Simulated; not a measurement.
**NbTe2: the effect of functional**

Crystal: NbTe2.

```
CELL_PARAMETERS angstrom
3.67018 0.00000 0.00000
-1.83509 3.17847 0.00000
0.00000 0.00000 7.05166
ATOMIC_POSITIONS crystal
Te 0.33333 0.66667 0.25437
Te 0.66667 0.33333 0.74563
Nb 0.00000 0.00000 0.00000
```

Measurements of this composition are mostly on another form, of space group No. 12.

The cell isn't the ideal one: volume scaled by 0.96.

Alike in all runs:

```yaml
Program: an electronic-structure code
Task: single point
Potentials_or_basis: built-in PAW
k_mesh: 8 × 8 × 4
Occupations: fermi-dirac, width 0.05 eV
Spin: no spin polarisation
```

| functional | cutoff | pressure (GPa) | largest force (eV/Å) |
| --- | --- | --- | --- |
| LDA | 420 eV (not typed: the program's choice for these potentials) | -2.2 | 0.16 |
| PBEsol | 420 eV (not typed: the program's choice for these potentials) | -0.4 | 0.36 |
| r2SCAN | 500 eV (not typed: the program's choice for these potentials) | ? | ? |

**Question.** What does the run with functional r2SCAN give?

**Answer.** Pressure 2.8 GPa; largest force 0.42 eV/Å.

Caveats: the PAW data sets come from PBE, with cores solved anew for the run's functional, which leaves a small shift of forces and pressure; this functional lacks dispersion, which binds the layers, so the pressure and a relaxed spacing across them are unreliable (some runs).

Wall-clock times with 3 atoms in the input: LDA single point, 3.1 s; PBEsol single point, 3.7 s; r2SCAN single point, 7.6 s. They ran on one thread of Intel Xeon at 2.3 GHz. Launch command: `dft run input.yaml --threads 1 --pin off --max-ram 3584MiB --backend cpu --events-out ev --progress --plain --runs-dir out`. Each time covers all that its run computed. The hosts were shared, and the program was a development build.
